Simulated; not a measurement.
# HgS (F-43m): notebook

The runs below take HgS through relaxation of cell and atoms, with PBEsol.

All numbers are computed with an electronic-structure code; they aren't measurements. Logs are shortened: lines on timing, memory, paths and dates and some standing lists are left out, and cuts for length are marked.

### Step 1. The crystal as given

Symmetry: F-43m, No. 216, cubic system. Conventional cell: a = 5.852 Å, b = 5.852 Å, c = 5.852 Å, α = 90.00°, β = 90.00°, γ = 90.00°. Hg (site symmetry -43m) is surrounded by 4 S at 2.53 Å. S (site symmetry -43m) has 4 Hg at 2.53 Å as nearest neighbours.

Measurements of this composition are mostly on another form, of space group No. 152.

### Step 2. Relaxation of cell and atoms, PBEsol

The input, input.yaml:

```yaml
crystal:
  lattice:
    - [0.0, 2.92585, 2.92585]
    - [2.92585, 0.0, 2.92585]
    - [2.92585, 2.92585, 0.0]
  atoms:
    - { symbol: Hg, position: [0.0, 0.0, 0.0] }
    - { symbol: S, position: [0.75, 0.75, 0.75] }
kpoints:
  mp_grid: { grid: [8, 8, 8] }
scf:
  occupations: { method: fermi_dirac, width: 0.05 }
hamiltonian:
  xc: pbesol
  pseudopotentials: { kind: all_electron, lapw: { basis_error: 0.001 } }
output:
  forces: true
  stress: true
relax:
  f_tol: 0.02
  max_steps: 60
  cell: {}
```

Potentials or basis: all-electron LAPW, scalar-relativistic.

Started as:

```sh
$ dft run input.yaml --threads 1 --pin off --max-ram 3072MiB --backend cpu --events-out ev --progress --plain --runs-dir out
```

Log:

```text
Warning: RAYON_NUM_THREADS=1 ignored (pool sized by the plan → 1); use --threads N
The last accepted step is kept in <dir> (removed where the run ends without a failure and the disk answers)
LAPW: plane waves up to 8.373 Å⁻¹, error target 1.0e-3 eV per atom; small_component_spin mean_spin; S in spheres of 1.059 Å, 14 of its electrons in bands, Dirac shells []; Hg in spheres of 1.399 Å, 44 of its electrons in bands, Dirac shells [] (how accurate: hamiltonian.pseudopotentials.lapw.basis_error, Limitations)
Engine: dft, aarch64-unknown-linux-gnu
Pseudopotentials: kind: all_electron
Pseudopotential: Hg, LAPW, valence charge 44, lapw/all_electron/scalar/gaussian/Hg, Koelling and Harmon's equation, gaussian nucleus
Pseudopotential: S, LAPW, valence charge 14, lapw/all_electron/scalar/gaussian/S, Koelling and Harmon's equation, gaussian nucleus
Functional definition: PBEsol
  exchange = pbesol_x
  correlation = pbesol_c
Crystal: 2 atoms, lattice volume = 50.094 Å³
Basis set: ecut = 267.1022714508079 eV, 531 PW (Γ), exchange–correlation at level 2
Bands: 35, of which v1, the nominal top of the filled ones, is band 29 counted from 1 (28 counted from 0)
Symmetry: 24 space group operations
Space group: F-43m (ITA 216), of the structure as read, at distance tolerance 3.7e-5 Å
k-points: 29 of 512 (time reversal used)
Non-local potential: Hg, projectors of the file, none
Non-local potential: S, projectors of the file, none
Initial density: superposition of atomic densities (chi_scale 0.1, normalization cell, long waves kept (reshape's long-wave potential 0.00 eV rms))
Initial wavefunctions: plane waves of lowest kinetic energy (no species holds an atomic orbital)
Functional: x = pbesol(κ = 0.804, μ = 0.12345679012345678), c = pbesol(β = 0.046)
iter 1 solved again at ethr=1.80e-3 eV; its pass at ethr=1.00e-1 eV (dr2=1.04e0 eV) is discarded
SCF iter   1: F=—  HF=-544530.749448 eV  |F-HF|=—  |Δ(HF+E_count)|=         —  Δρ=3.29e-2  dr2=1.04e0  ethr=1.80e-3  ⟨swp⟩=2.1  Hψ=6338  notcnv=0
preconditioner: auto → none  [insulator: Δε(μ)=0.844 eV  Ē_g=12.676 eV  σ=0.050 eV  W_gap=0.77  n_scr=14 (ndim 8)  ℏωp=22.3 eV  f_vac=0.296  D(μ)=0.07/eV (n_scr^D=0)  ε∞_Penn≈4.1]
iter 2 solved again at ethr=1.36e-4 eV; its pass at ethr=1.80e-3 eV (dr2=7.89e-2 eV) is discarded
SCF iter   2: F=—  HF=-544530.391625 eV  |F-HF|=—  |Δ(HF+E_count)|=   3.58e-1  Δρ=1.18e-2  dr2=7.89e-2  ethr=1.36e-4  ⟨swp⟩=2.0  Hψ=5155  notcnv=0
SCF iter   3: F=—  HF=-544530.317769 eV  |F-HF|=—  |Δ(HF+E_count)|=   7.39e-2  Δρ=5.15e-3  dr2=9.58e-3  ethr=1.36e-4  ⟨swp⟩=3.0  Hψ=3084  notcnv=0
SCF iter   4: F=—  HF=-544530.315389 eV  |F-HF|=—  |Δ(HF+E_count)|=         —  Δρ=9.95e-4  dr2=3.81e-4  ethr=1.65e-5  ⟨swp⟩=2.0  Hψ=2843  notcnv=0
the basis was enlarged: its passes take 99.7 KiB over the memory plan, 1 of 1 planned eigensolver slots
SCF iter   5: F=—  HF=-544530.314987 eV  |F-HF|=—  |Δ(HF+E_count)|=   4.02e-4  Δρ=1.67e-4  dr2=7.27e-6  ethr=6.57e-7  ⟨swp⟩=2.0  Hψ=2844  notcnv=0
SCF iter   6: F=—  HF=-544530.314989 eV  |F-HF|=—  |Δ(HF+E_count)|=   1.95e-6  Δρ=2.58e-5  dr2=2.61e-7  ethr=1.25e-8  ⟨swp⟩=3.0  Hψ=2902  notcnv=0
SCF iter   7: F=-544530.314989 eV  HF=-544530.314989 eV  |F-HF|=2.49e-8  |Δ(HF+E_count)|=   1.05e-7  Δρ=6.47e-6  dr2=1.39e-8  ethr=4.50e-10  ⟨swp⟩=3.0  Hψ=2973  notcnv=0
SCF 1 converged in 7 iterations: F = -544530.314989 eV  dr2 = 1.39e-8
relax step   1: F+E_penalty+E_count = -544530.31498921 eV  Δ(F+E_penalty+E_count) = +0.000e0 eV  max|allowed force component| = 2.128e-16 eV/Å  Δτ_max = 0.0000 Å  P = +0.801 GPa  Ω = 50.094 Å³  (7 SCF iters, accepted)
Crystal: 2 atoms, lattice volume = 50.760 Å³
Basis set: ecut = 264.7609534491978 eV, 531 PW (Γ), exchange–correlation at level 2
Initial density: handed on by an earlier stage of this run
Initial wavefunctions: those handed on with the density
iter 1 solved again at ethr=1.52e-8 eV; its pass at ethr=1.00e-1 eV (dr2=8.81e-6 eV) is discarded
SCF iter   1: F=—  HF=-544530.316589 eV  |F-HF|=—  |Δ(HF+E_count)|=         —  Δρ=9.89e-5  dr2=7.72e-6  ethr=1.52e-8  ⟨swp⟩=4.6  Hψ=5393  notcnv=0
preconditioner: auto → none  [insulator: Δε(μ)=0.729 eV  Ē_g=13.044 eV  σ=0.050 eV  W_gap=0.76  n_scr=14 (ndim 8)  ℏωp=22.1 eV  f_vac=0.301  D(μ)=0.06/eV (n_scr^D=0)  ε∞_Penn≈3.9]
SCF iter   2: F=—  HF=-544530.316587 eV  |F-HF|=—  |Δ(HF+E_count)|=   1.58e-6  Δρ=4.21e-5  dr2=1.39e-6  ethr=1.33e-8  ⟨swp⟩=2.1  Hψ=2846  notcnv=0
SCF iter   3: F=—  HF=-544530.316587 eV  |F-HF|=—  |Δ(HF+E_count)|=   1.85e-7  Δρ=1.42e-5  dr2=1.63e-7  ethr=2.39e-9  ⟨swp⟩=2.5  Hψ=2859  notcnv=0
iter 4 solved again at ethr=7.08e-12 eV; its pass at ethr=2.81e-10 eV (dr2=4.10e-9 eV) is discarded
SCF iter   4: F=-544530.316587 eV  HF=-544530.316587 eV  |F-HF|=1.86e-9  |Δ(HF+E_count)|=   2.93e-8  Δρ=2.96e-6  dr2=4.11e-9  ethr=7.08e-12  ⟨swp⟩=2.0  Hψ=4988  notcnv=0
SCF 2 converged in 4 iterations: F = -544530.316587 eV  dr2 = 4.11e-9
relax step   2: F+E_penalty+E_count = -544530.31658744 eV  Δ(F+E_penalty+E_count) = -1.598e-3 eV  max|allowed force component| = 2.128e-16 eV/Å  Δτ_max = 0.0000 Å  P = -0.021 GPa  Ω = 50.760 Å³  (4 SCF iters, accepted)
iter 1 solved again at ethr=7.12e-12 eV; its pass at ethr=1.00e-1 eV (dr2=4.13e-9 eV) is discarded
SCF iter   1: F=—  HF=-544530.316587 eV  |F-HF|=—  |Δ(HF+E_count)|=         —  Δρ=2.97e-6  dr2=4.10e-9  ethr=8.76e-12 (applied; sched 7.12e-12)  ⟨swp⟩=5.4  Hψ=5130  notcnv=0
SCF iter   2: F=-544530.316587 eV  HF=-544530.316587 eV  |F-HF|=8.15e-10  |Δ(HF+E_count)|=   3.90e-8  Δρ=1.65e-6  dr2=1.43e-9  ethr=7.65e-12 (applied; sched 7.08e-12)  ⟨swp⟩=3.0  Hψ=2927  notcnv=0
SCF 3 converged in 2 iterations: F = -544530.316587 eV  dr2 = 1.43e-9
relax step   3: F+E_penalty+E_count = -544530.31658714 eV  Δ(F+E_penalty+E_count) = +2.958e-7 eV  max|allowed force component| = 1.850e-16 eV/Å  Δτ_max = 0.0000 Å  P = -0.021 GPa  Ω = 50.760 Å³  stress off target by 2.08e-2 GPa  SCF on the basis re-selected at this cell (its energy is not comparable with the rows above)  (2 SCF iters)
basis re-selected at this cell: Δ(F+E_penalty+E_count) = +2.958e-7 eV, ΔP = +0.000 GPa vs the last step (what re-selecting the basis moved, after the strain that the cell walked since its last selection, with what the two solves' SCF thresholds leave and, on support functions, any second-order correction that the steps lacked; it is no measure of the basis error at this ecutwfc). This SCF's stress stands 2.08e-2 GPa from its target on what of the cell is left free (relax.cell.stress_tol is 5.00e-2 GPa) and its largest allowed force component is 1.85e-16 eV/Å (relax.f_tol is 2.00e-2 eV/Å): within both
SCF converged after 2 iterations
Free energy (F): -544530.316587 eV
Harris-Foulkes:  -544530.316587 eV  (|F-HF|=8.15e-10)
Internal energy: -544530.315964 eV  (E = F + TS)
E sigma→0 (E₀):  -544530.316276 eV
Entropy (-TS):   -0.000623 eV (-0.312 meV/atom)
Fermi energy:    9.850317 eV
--- Per-component energies (eV) ---
  E_band       = -6184.894295
  E_kinetic    = 621394.845576
  E_xc         = -10668.915257
  E_electrostatic = -1155256.246282  (all electrons and nuclei)
  E_smearing   = -0.000623  (= −TS)
  E_closure    = 0.000000  (closes the sum)
  E_atoms      = -544525.023000  (free atoms, spherical and without spin; not in F)
  Σ components = -544530.316587   (vs F -544530.316587, Δ=0.00e0)
  Basis errors (estimates in eV, not in F): energy 4.4e-4 per atom: plane waves 4.0e-4 (2.4e-4 summed), levels above the bands 8.9e-92, relativity 2.7e-8, radial functions 3.5e-5, core shells 1.6e-8; eigenvalues (radial functions only) 6.3e-7; not estimated: angular momenta, meshes, grids; target (lapw.basis_error) 1.0e-3; muffin-tin radii S 1.064 Å, Hg 1.405 Å
--- Forces (eV/Å), atoms counted from 1 ---
  atom   1  Hg     0.00000000    -0.00000000     0.00000000
  atom   2  S     -0.00000000     0.00000000     0.00000000
  max |Σ_I F_I| component: 3.70e-17 eV/Å
--- Stress (GPa, compression-positive) ---
       -0.020812      -0.000000      -0.000000
       -0.000000      -0.020812      -0.000000
       -0.000000      -0.000000      -0.020812
  P = ⅓ Tr σ = -0.0208 GPa (-0.208 kbar)
--- Relaxed structure (2 steps of the walk, 2 accepted, 1 SCFs on fresh bases) ---
  F+E_penalty+E_count = -544530.31658714 eV   max|allowed force component| = 1.850e-16 eV/Å   (the final SCF, on the basis selected at the relaxed cell)
  cell:  # Å, volume = 50.7600 Å³
    - [-8.662132455922502e-34, 2.938758374784456, 2.938758374784456]
    - [2.938758374784456, -5.09537203289559e-34, 2.938758374784456]
    - [2.938758374784456, 2.938758374784456, -1.0700281269080738e-33]
  atoms:
    - { symbol: Hg, position: [-5.553953177971291e-34, 5.499099319423426e-34, 5.032841521766578e-34] }
    - { symbol: S, position: [0.75, 0.75, 0.75] }
```

Run time: 38 s. Hardware: 1 thread of Arm Neoverse V1, shared host; peak memory 0.31 GiB.

What came out:

```yaml
Free_energy: -544530.3166 eV
Relaxed_volume: 25.38 Å³/atom
Relaxed_cell: a = 4.156 Å, b = 4.156 Å, c = 4.156 Å, α = 60.00°, β = 60.00°, γ = 60.00°
Space_group_after_relaxing_to_0.05_Å: F-43m (No. 216)
Energy_gained_by_relaxing: 0.8 meV/atom
Ionic_steps: 3
Pressure_after_relaxing: 0.0 GPa
```

Step by step:
| step | energy change (eV) | largest force (eV/Å) | volume (Å³) |
| --- | --- | --- | --- |
| 1 | 0.0000 | 0.0000 | 50.09 |
| 2 | -0.0016 | 0.0000 | 50.76 |
| 3 | -0.0016 | 0.0000 | 50.76 |

Final structure:
```
Hg S
1.0
     0.00000    2.93876    2.93876
     2.93876    0.00000    2.93876
     2.93876    2.93876    0.00000
Hg S
1 1
Direct
  0.00000 0.00000 0.00000
  0.75000 0.75000 0.75000
```

[end of part 1 of 3]
